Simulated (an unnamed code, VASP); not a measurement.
# Cross-check of Si53BC54 (B_Si) between VASP and the unnamed code, part 2 of 2

Wanted: the spread between two codes on one cell, functional and k mesh. Of the first pair: The structure shown is the start of the unnamed-code relaxation below; VASP solves that cell, so the two are compared at the walk's first step.

VASP 6.6.1 and the unnamed code.

So far. Step 3 (VASP: single point, r2SCAN, start cell, pair 1): The run ends at a pressure of -2.48 GPa, with forces up to 2.4 eV/Å.

## (6) VASP: single point, r2SCAN, relaxed atoms in a fixed cell, pair 2

Level of this step: r2SCAN; plane waves and PAW (Si, C, B) (VASP).

The same cell, functional and mesh now go to VASP, with its own data sets.

Input file INCAR:

```
SYSTEM = Si53BC54
PREC = Accurate
ENCUT = 580
EDIFF = 1E-06
NELM = 120
ISMEAR = 0
SIGMA = 0.01
LREAL = Auto
ALGO = Normal
METAGGA = R2SCAN
LASPH = .TRUE.
NELECT = 430
NBANDS = 296
LORBIT = 11
LWAVE = .FALSE.
LCHARG = .FALSE.
ISIF = 2
ISYM = 0
GGA_COMPAT = .FALSE.
EFERMI = MIDGAP
LMIXTAU = .TRUE.
NCORE = 2
```

Input file POSCAR:

```
Si53BC54
1.0
    9.2359949358      0.0000000000      0.0000000000
   -4.6179974679      7.9986062436      0.0000000000
    0.0000000000      0.0000000000     15.1078644000
Si C B
53 54 1
Direct
    0.1117704879      0.2208860350      0.8331578963
    0.2220639294      0.1116620736      0.3325525909
[... 2 atom lines left out ...]
    0.9959824356      0.9963754703      0.4984060849
[... 2 atom lines left out ...]
    0.2216127234      0.4442227749      0.3322396487
    0.2224976776      0.4437304198      0.6667017073
[... 7 atom lines left out ...]
    0.9967936763      0.6642085938      0.4986552208
[... 5 atom lines left out ...]
    0.3324113372      0.0007879884      0.4989896966
[... 2 atom lines left out ...]
    0.5550220070      0.4453929588      0.3340138662
    0.5589445792      0.4474520255      0.6644369892
[... 1 atom line left out ...]
    0.3368108403      0.3370987041      0.4984201383
[... 2 atom lines left out ...]
    0.5572780280      0.7765137021      0.3361663496
    0.5571449696      0.7757431359      0.6679206846
[... 1 atom line left out ...]
    0.3299368588      0.6630661182      0.4984356368
[... 2 atom lines left out ...]
    0.8893823592      0.1120640565      0.3323005156
    0.8892003358      0.1104389452      0.6666626359
[... 1 atom line left out ...]
    0.6699882970      0.0034156158      0.4984809457
[... 2 atom lines left out ...]
    0.8887907387      0.4448510757      0.3321899645
    0.8893435163      0.4435701825      0.6669008539
[... 1 atom line left out ...]
    0.6688159162      0.3363383516      0.4986053205
[... 2 atom lines left out ...]
    0.8884020643      0.7786622398      0.3341356799
    0.8855205941      0.7739365403      0.6644773699
[... 3 atom lines left out ...]
    0.9998722997      0.0011921846      0.3739059561
[... 2 atom lines left out ...]
    0.2212958136      0.1118268960      0.5408737389
[... 5 atom lines left out ...]
    0.2218592729      0.4442543449      0.5418077995
[... 2 atom lines left out ...]
    0.9998800286      0.6670127083      0.3743799039
    0.1093914802      0.8874493157      0.7065533567
[... 1 atom line left out ...]
    0.2200398829      0.7791570728      0.5417840403
[... 3 atom lines left out ...]
    0.4453694383      0.2235202978      0.7065503032
[... 1 atom line left out ...]
    0.5540177149      0.1134050421      0.5417895446
[... 2 atom lines left out ...]
    0.3325888696      0.3337854886      0.3739877871
    0.4448034334      0.5544302894      0.7080502173
    0.5560231473      0.4450345081      0.2090797242
    0.5645189422      0.4615708348      0.5382856084
[... 2 atom lines left out ...]
    0.3327177981      0.6664714321      0.3745628848
    0.4439372471      0.8889869585      0.7078810679
    0.5564375905      0.7765959074      0.2104375380
    0.5450084817      0.7884234476      0.5452818515
[... 2 atom lines left out ...]
    0.6671331675      0.0009980799      0.3745614981
[... 2 atom lines left out ...]
    0.8889267483      0.1114325111      0.5417642725
[... 2 atom lines left out ...]
    0.6667715837      0.3337830067      0.3743960300
    0.7784860175      0.5543730662      0.7081403505
[... 1 atom line left out ...]
    0.8890595912      0.4442453206      0.5417807210
[... 2 atom lines left out ...]
    0.6685460116      0.6651254249      0.3838587544
    0.7784971664      0.8880922069      0.7080455705
    0.8878795251      0.7770121028      0.2090312676
    0.8718477100      0.7689554307      0.5382275902
[... 1 atom line left out ...]
    0.6864246353      0.6466931905      0.4917486487
```

Input file KPOINTS:

```
Points of the shifted mesh
1
Reciprocal
 0.2500000000  0.2500000000  0.2500000000 1
```

The projector-augmented-wave data sets are Si, C and B (PBE family, release 64).

Launch:

```
mpirun -np 8 vasp_std
```

The program printed:

```text
[banner, memory and clock lines left out]
running    8 mpi-ranks, on    1 nodes
[...]
[... a notice as in an earlier step ...]

 LDA part: xc-table for (None), standard interpolation
 POSCAR, INCAR and KPOINTS ok, starting setup
[...]
entering main loop
       N       E                     dE             d eps       ncg     rms          rms(c)
DAV:   1     0.118154322369E+04    0.11815E+04   -0.21655E+05   592   0.148E+03
DAV:   2    -0.104754052191E+04   -0.22291E+04   -0.21063E+04   720   0.254E+02
DAV:   3    -0.120517020504E+04   -0.15763E+03   -0.15587E+03   728   0.622E+01
DAV:   4    -0.120866862915E+04   -0.34984E+01   -0.34832E+01   720   0.101E+01
DAV:   5    -0.120876755864E+04   -0.98929E-01   -0.98760E-01   728   0.159E+00BRMIX: very serious problems
 the old and the new charge density differ
 old charge density:   431.00000 new  430.00000
    0.665E+01
DAV:   6    -0.111006010162E+04    0.98707E+02   -0.28564E+02   688   0.229E+01    0.372E+01
DAV:   7    -0.105333250091E+04    0.56728E+02   -0.20933E+01   696   0.845E+00    0.157E+01
DAV:   8    -0.110265217110E+04   -0.49320E+02   -0.15874E+01   632   0.759E+00    0.966E+00
DAV:   9    -0.106708038709E+04    0.35572E+02   -0.57828E+00   632   0.500E+00    0.356E+00
[...]
DAV:  22    -0.105161883808E+04    0.15775E-05   -0.59928E-06   680   0.556E-03    0.112E-02
DAV:  23    -0.105161884487E+04   -0.67931E-05   -0.29048E-06   440   0.437E-03    0.485E-03
DAV:  24    -0.105161884524E+04   -0.36199E-06   -0.21387E-06   408   0.330E-03
   1 F= -.10516188E+04 E0= -.10516188E+04  d E =-.104325-147
```

Parts of OUTCAR (step 6):

```text
  FREE ENERGIE OF THE ION-ELECTRON SYSTEM (eV)
  ---------------------------------------------------
  free  energy   TOTEN  =     -1051.6188452365 eV

  energy  without entropy=    -1051.6188452365  energy(sigma->0) =    -1051.61884524
```

The run ends at a pressure of -3.07 GPa, with forces up to 0.036 eV/Å.

## (7) Comparison

Compared:

```tsv
quantity	unnamed code	VASP	difference
gap on the k mesh (eV)	0.366	0.367	-0.001
```

The largest component of a force difference here is 19 meV/Å. A gap on the mesh is an upper bound, since the band edges may lie between its points. The cell carries a charge of +1 e against a uniform background, so its pressure also hangs on how the neutralising background is counted, and in a defect's cell a gap may be the spacing between its levels.

## (8) Results

```yaml
r_m_s_force_difference_single_point_r2scan_start_cell_pair_1: 0.51 % of the r.m.s. force
difference_in_gap_on_the_k_mesh_single_point_r2scan_relaxed_atoms_in_a_fixed_cell_pair_2: -9.0e-4 eV
```

In words: The r.m.s. force difference is 0.51 % of the r.m.s. force (single point, r2SCAN, start cell, pair 1), within the 3 % picked in this series as the mark of a large difference. How closely two codes agree says nothing of how well the functional describes the real material.

[Lines on the potential files, build, host, timing and source positions are cut from VASP's logs without a mark.]

[Logs are printed without paths, hosts, clocks, repeated set-up lines and the standing remarks that a program may print on its own settings, such as how far it seeks lower states.]

[Hosts, paths, dates, database ids (printed as entryN), source tags and the programs' standing remarks are cut or masked in the printed files.]

[VASP runs that did not converge can be left out without a line of their own.]
